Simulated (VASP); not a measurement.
Runs of VASP 6.6.1 on Ti3AlC. Symmetry: Pm-3m, No. 221, cubic system. The conventional cell has a = 4.170 Å, b = 4.170 Å, c = 4.170 Å, α = 90.00°, β = 90.00°, γ = 90.00°. Around Ti (site symmetry 4/mmm) lie 2 C at 2.08 Å. Around Al (site symmetry m-3m) lie 12 Ti at 2.95 Å. C (site symmetry m-3m) has 6 Ti at 2.08 Å as nearest neighbours. The cell comes from a database or a generator and needn't be the stable form of this composition.

```csv
level,potentials or basis,other keys,gap on the mesh (eV),pressure (GPa),relaxed volume (Å³/atom)
optB88-vdW,"VASP PAW PBE potentials, release 64 (Ti_sv, Al, C)",-,none,0.0,14.55
revPBE,"VASP PAW PBE potentials, release 64 (Ti_sv, Al, C)",-,none,0.0,(b)
vdW-DF-cx,"VASP PAW PBE potentials, release 64 (Ti_sv, Al, C)",-,none,0.0,14.32
PBEsol,"VASP PAW PBE potentials, release 64 (Ti_sv, Al, C)",-,none,0.0,14.20
BLYP,"VASP PAW PBE potentials, release 64 (Ti_sv, Al, C)",-,none,0.0,15.05
rev-vdW-DF2,"VASP PAW PBE potentials, release 64 (Ti_sv, Al, C)",-,none,0.0,(a)
LDA,"VASP PAW LDA potentials, release 64 (Ti_sv, Al, C)",-,none,0.0,13.87
AM05,"VASP PAW PBE potentials, release 64 (Ti_sv, Al, C)",-,none,0.0,14.18
RPBE,"VASP PAW PBE potentials, release 64 (Ti_sv, Al, C)",-,none,0.0,14.90
LDA,"VASP PAW LDA potentials, release 64 (Ti_sv, Al, C)",AMIX = 0.2; EDIFFG = -0.001; ISYM = -1,none,0.0,13.87
PW91,"VASP PAW PBE potentials, release 64 (Ti_sv, Al, C)",-,none,0.0,14.61
PBE,"VASP PAW PBE potentials, release 64 (Ti_sv, Al, C)",-,none,0.0,14.60
```

Alike in all rows: task relaxation of cell and atoms; no spin polarisation; cell relaxed; k mesh 5 × 5 × 5; cutoff (eV) 600; smearing fermi-dirac 0.05 eV.

Q: Estimate the missing entries.

A: (a) 14.42; (b) 14.82.

Caveats: the PAW data sets were made with another functional, which shifts forces and pressure a little (some runs).

A gap of «none» marks a metal or a gap under the smearing width.

Run times: 12 timed runs behind this (inputs of 5 atoms) needed 57 s to 24 min of wall time each (median 95 s), on one MPI rank of Intel Xeon Platinum 8488C (Sapphire Rapids). Of these: RPBE cell relaxation, 68 s; PBEsol cell relaxation, 82 s; PBE cell relaxation, 83 s; BLYP cell relaxation, 2.6 min; optB88-vdW cell relaxation, 2.9 min; LDA cell relaxation (2 runs), 57 s to 24 min each. Launch command: `mpirun -np 1 vasp_std > vasp.out`. Each time covers all that its run computed. The hosts were shared with other jobs, which can slow a run.
